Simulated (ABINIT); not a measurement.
# YbP (Fm-3m) in ABINIT: notebook, part 2 of 2

ABINIT 10.8.3 (patched build). The steps go on from the part before.

## 3. Single point, r2SCAN, collinear spin, ferromagnetic start

File run.abi:

```
# Pseudopotentials
pp_dirpath "./"
pseudos "Yb.GGA_PBE-JTH.xml, P.GGA_PBE-JTH.xml"

# Structure
acell 7.4181261303 7.4181261303 7.4181261303
rprim
     0.0000000000     0.7071067812     0.7071067812
     0.7071067812     0.0000000000     0.7071067812
     0.7071067812     0.7071067812     0.0000000000
ntypat 2
znucl 70 15
natom 2
typat 1 2
xred
     0.5000000000     0.5000000000     0.5000000000
     0.0000000000     0.0000000000     0.0000000000

# Plane-wave basis
ecut 653.073270 eV
pawecutdg 46.0

# k points
kptopt 1
ngkpt 8 8 8
nshiftk 1
shiftk 0.0 0.0 0.0

# Exchange and correlation
ixc -497498
usekden 1
pawxcdev 0

# Bands and occupations
nband 22
occopt 3
tsmear 0.05 eV

# Spin
nsppol 2
spinat
     0.0000000000     0.0000000000     1.0000000000
     0.0000000000     0.0000000000     0.0000000000

# SCF cycle
nstep 100
tolvrs 1.0e-7

# Output
iomode 3
prtwf 0
prtden 0
prteig 0
prtebands 0
```

Potentials or basis: JTH PAW PBE v2.0.

On the command line:

```bash
mpirun --bind-to none -np 4 abinit run.abi > log 2>&1
```

run.abo:

```text
.Version 10.8.3 of ABINIT
 Symmetries : space group Fm -3 m (#225); Bravais cF (face-center cubic)
================================================================================
 Values of the parameters that define the memory need of the present run
     intxc =       0    ionmov =       0      iscf =      17    lmnmax =      32
     lnmax =       8     mgfft =      36  mpssoang =       4    mqgrid =    3001
     natom =       2  nloc_mem =       2    nspden =       2   nspinor =       1
    nsppol =       2      nsym =      48    n1xccc =       1    ntypat =       2
    occopt =       3   xclevel =       2
       mpw =        1634          nfft =       46656          nkpt =          29
Pmy_natom=         1
 PAW method is used; the additional fine FFT grid is defined by:
   mgfftf=        48    nfftf =    110592
================================================================================
================================================================================

--------------------------------------------------------------------------------
------------- Echo of variables that govern the present computation ------------
--------------------------------------------------------------------------------
 -outvars: echo values of preprocessed input variables --------
            acell      7.4181261303E+00  7.4181261303E+00  7.4181261303E+00 Bohr
              amu      1.73040000E+02  3.09737620E+01
             ecut      2.40000000E+01 Hartree
              ixc     -497498
         kptrlatt        8    0    0      0    8    0      0    0    8
          kptrlen      5.93450090E+01
            natom           2
            nband          22
            ngfft          36      36      36
          ngfftdg          48      48      48
             nkpt          29
           nspden           2
           nsppol           2
            nstep         100
             nsym          48
           ntypat           2
           occopt           3
        pawecutdg      4.60000000E+01 Hartree
         pawxcdev           0
           prtden           0
        prtebands           0
           prteig           0
          prtkden           1
            prtwf           0
            rprim      0.0000000000E+00  7.0710678120E-01  7.0710678120E-01
                       7.0710678120E-01  0.0000000000E+00  7.0710678120E-01
                       7.0710678120E-01  7.0710678120E-01  0.0000000000E+00
          spgroup         225
           spinat      0.0000000000E+00  0.0000000000E+00  1.0000000000E+00
                       0.0000000000E+00  0.0000000000E+00  0.0000000000E+00
           tolvrs      1.00000000E-07
           tsmear      1.83746611E-03 Hartree
            typat      1  2
          usekden           1
           useylm           1
           xangst      2.7757499982E+00  2.7757499982E+00  2.7757499982E+00
                       0.0000000000E+00  0.0000000000E+00  0.0000000000E+00
            xcart      5.2454072905E+00  5.2454072905E+00  5.2454072905E+00
                       0.0000000000E+00  0.0000000000E+00  0.0000000000E+00
             xred      5.0000000000E-01  5.0000000000E-01  5.0000000000E-01
                       0.0000000000E+00  0.0000000000E+00  0.0000000000E+00
            znucl       70.00000   15.00000

================================================================================

 chkinp: Checking input parameters for consistency.

================================================================================
[... 152 lines left out ...]
 Total magnetization (exact up - dn):                          0.387137

================================================================================

 ----iterations are completed or convergence reached----

 Mean square residual over all n,k,spin=   29.334E-11; max=  21.960E-08
 reduced coordinates (array xred) for    2 atoms
       0.500000000000      0.500000000000      0.500000000000
       0.000000000000      0.000000000000      0.000000000000
 rms dE/dt=  0.0000E+00; max dE/dt=  0.0000E+00; dE/dt below (all hartree)
    1       0.000000000000      0.000000000000      0.000000000000
    2       0.000000000000      0.000000000000      0.000000000000

 cartesian coordinates (angstrom) at end:
    1      2.77574999817091     2.77574999817091     2.77574999817091
    2      0.00000000000000     0.00000000000000     0.00000000000000

 cartesian forces (hartree/bohr) at end:
    1     -0.00000000000000    -0.00000000000000    -0.00000000000000
    2     -0.00000000000000    -0.00000000000000    -0.00000000000000
 frms,max,avg= 0.0000000E+00 0.0000000E+00   0.000E+00  0.000E+00  0.000E+00 h/b

 cartesian forces (eV/Angstrom) at end:
    1     -0.00000000000000    -0.00000000000000    -0.00000000000000
    2     -0.00000000000000    -0.00000000000000    -0.00000000000000
 frms,max,avg= 0.0000000E+00 0.0000000E+00   0.000E+00  0.000E+00  0.000E+00 e/A
 length scales=  7.418126130300  7.418126130300  7.418126130300 bohr
              =  3.925503293096  3.925503293096  3.925503293096 angstroms
 Fermi (or HOMO) energy (hartree) =   0.15382   Average Vxc (hartree)=  -0.39768
 Magnetization (Bohr magneton)=  3.87137158E-01
 Total spin up =  1.46935686E+01   Total spin down =  1.43064314E+01
 Eigenvalues (hartree) for nkpt=  29  k points, SPIN UP:
 kpt#   1, nband= 22, wtk=  0.00195, kpt=  0.0000  0.0000  0.0000 (reduced coord)
  -1.79427   -0.74302   -0.74302   -0.74302   -0.24688    0.11216    0.11216    0.11216
   0.12605    0.13091    0.13091    0.13091    0.20619    0.20619    0.20619    0.26251
   0.26251    0.26251    0.29474    0.29474    0.36724    0.53526
      occupation numbers for kpt#   1
   1.00000    1.00000    1.00000    1.00000    1.00000    1.00000    1.00000    1.00000
   1.00000    1.00000    1.00000    1.00000    0.00000    0.00000    0.00000    0.00000
   0.00000    0.00000    0.00000    0.00000    0.00000    0.00000
 prteigrs : prtvol=0 or 1, do not print more k-points.

 Eigenvalues (hartree) for nkpt=  29  k points, SPIN DOWN:
 kpt#   1, nband= 22, wtk=  0.00195, kpt=  0.0000  0.0000  0.0000 (reduced coord)
  -1.78720   -0.73846   -0.73846   -0.73846   -0.24599    0.12752    0.12752    0.12752
   0.13795    0.13795    0.13795    0.14574    0.21158    0.21158    0.21158    0.26367
   0.26367    0.26367    0.29623    0.29623    0.36825    0.53577
      occupation numbers for kpt#   1
   1.00000    1.00000    1.00000    1.00000    1.00000    1.00000    1.00000    1.00000
   0.99982    0.99982    0.99982    0.98786    0.00000    0.00000    0.00000    0.00000
   0.00000    0.00000    0.00000    0.00000    0.00000    0.00000
 prteigrs : prtvol=0 or 1, do not print more k-points.

--- !EnergyTerms
iteration_state     : {dtset: 1, }
comment             : Components of total free energy in Hartree
kinetic             :  1.33603163106521E+01
hartree             :  6.71023784508306E+01
xc                  : -6.94460956315717E+00
Ewald energy        : -1.43794267623008E+02
psp_core            :  9.57213253223452E+00
local_psp           : -1.42683682091211E+02
PAW spherical_terms : -1.38333090189269E+01
internal            : -2.17221041002586E+02
'-kT*entropy'       : -1.41663774394619E-03
total_energy        : -2.17222457640330E+02
total_energy_eV     : -5.91092419615227E+03
...

--- !EnergyTermsDC
iteration_state     : {dtset: 1, }
comment             : '"Double-counting" decomposition of free energy'
band_energy         : -6.16537565531671E+00
Ewald energy        : -1.43794267623008E+02
psp_core            :  9.57213253223452E+00
xc_dc               : -6.50906358383148E+01
PAW spherical_terms : -1.17428852239717E+01
internal            : -2.17221031808377E+02
'-kT*entropy'       : -1.41663774394619E-03
total_energy_dc     : -2.17222448446121E+02
total_energy_dc_eV  : -5.91092394596510E+03
...

--- !EnergyTermsWithPAWCore
iteration_state     : {dtset: 1, }
comment             : 'Components of total free energy, including PAW core contributions'
Total energy        : -1.44026007069108E+04
Total energy DC     : -1.44026006977166E+04
Total energy (eV)   : -3.91914730782388E+05
Total energy DC (eV): -3.91914730532201E+05
...

 Cartesian components of stress tensor (hartree/bohr^3)
  sigma(1 1)= -1.25107635E-04  sigma(3 2)=  0.00000000E+00
  sigma(2 2)= -1.25107635E-04  sigma(3 1)=  0.00000000E+00
  sigma(3 3)= -1.25107635E-04  sigma(2 1)=  0.00000000E+00

-Cartesian components of stress tensor (GPa)         [Pressure=  3.6808E+00 GPa]
- sigma(1 1)= -3.68079369E+00  sigma(3 2)=  0.00000000E+00
- sigma(2 2)= -3.68079369E+00  sigma(3 1)=  0.00000000E+00
- sigma(3 3)= -3.68079369E+00  sigma(2 1)=  0.00000000E+00

== END DATASET(S) ==============================================================
================================================================================

 -outvars: echo values of variables after computation  --------
            acell      7.4181261303E+00  7.4181261303E+00  7.4181261303E+00 Bohr
           etotal     -2.1722244845E+02
            fcart     -0.0000000000E+00 -0.0000000000E+00 -0.0000000000E+00
                      -0.0000000000E+00 -0.0000000000E+00 -0.0000000000E+00
            rprim      0.0000000000E+00  7.0710678120E-01  7.0710678120E-01
                       7.0710678120E-01  0.0000000000E+00  7.0710678120E-01
                       7.0710678120E-01  7.0710678120E-01  0.0000000000E+00
           strten     -1.2510763472E-04 -1.2510763472E-04 -1.2510763472E-04
                       0.0000000000E+00  0.0000000000E+00  0.0000000000E+00
           xangst      2.7757499982E+00  2.7757499982E+00  2.7757499982E+00
                       0.0000000000E+00  0.0000000000E+00  0.0000000000E+00
             xred      5.0000000000E-01  5.0000000000E-01  5.0000000000E-01
                       0.0000000000E+00  0.0000000000E+00  0.0000000000E+00
 Calculation completed.
```

Hardware: 4 MPI ranks of Arm Neoverse N1, shared host.

What came out:

* Free energy: -5910.9239 eV
* Pressure: 3.7 GPa
* Band gap on the k mesh: none (metal or under the smearing width)
* Net moment: 0.39 μB per cell
* Site moments: Yb +0.36; P +0.00 μB
* Valence electrons inside the program's atomic spheres: Yb 21.82; P 1.60

Levels at points of the mesh, in eV from the Fermi level:
Spin up:
```
           k point  band 11  band 12  band 13  band 14  band 15  band 16  band 17  band 18  band 19  band 20
(0.00, 0.00, 0.00)    -0.62    -0.62     1.43     1.43     1.43     2.96     2.96     2.96     3.83     3.83
(0.50, 0.00, 0.00)    -0.79    -0.69    -0.69    -0.69    -0.62     5.42     6.48     6.48     6.50     8.80
(0.50, 0.50, 0.00)    -0.72    -0.68    -0.68     0.27     0.27     0.64     5.00     5.21     7.57     7.57
```
Spin down:
```
           k point  band 13  band 14  band 15  band 16  band 17  band 18
(0.00, 0.00, 0.00)     1.57     1.57     1.57     2.99     2.99     2.99
(0.50, 0.00, 0.00)    -0.25    -0.25    -0.14     5.46     6.51     6.51
(0.50, 0.50, 0.00)    -0.14     0.46     0.46     0.67     5.04     5.26
```

Caveat: totals of a meta-GGA on PAW files have another zero than those of a GGA; small starting moments can end in a higher magnetic state in this program; the PAW data sets were made with another functional, which shifts forces and pressure a little; spin-orbit coupling is left out, which moves the levels of the heavy elements; without U or exact exchange the f levels are misplaced, which can close gaps and shift moments and volumes. The state reached can hang on the start; a lower one may exist.
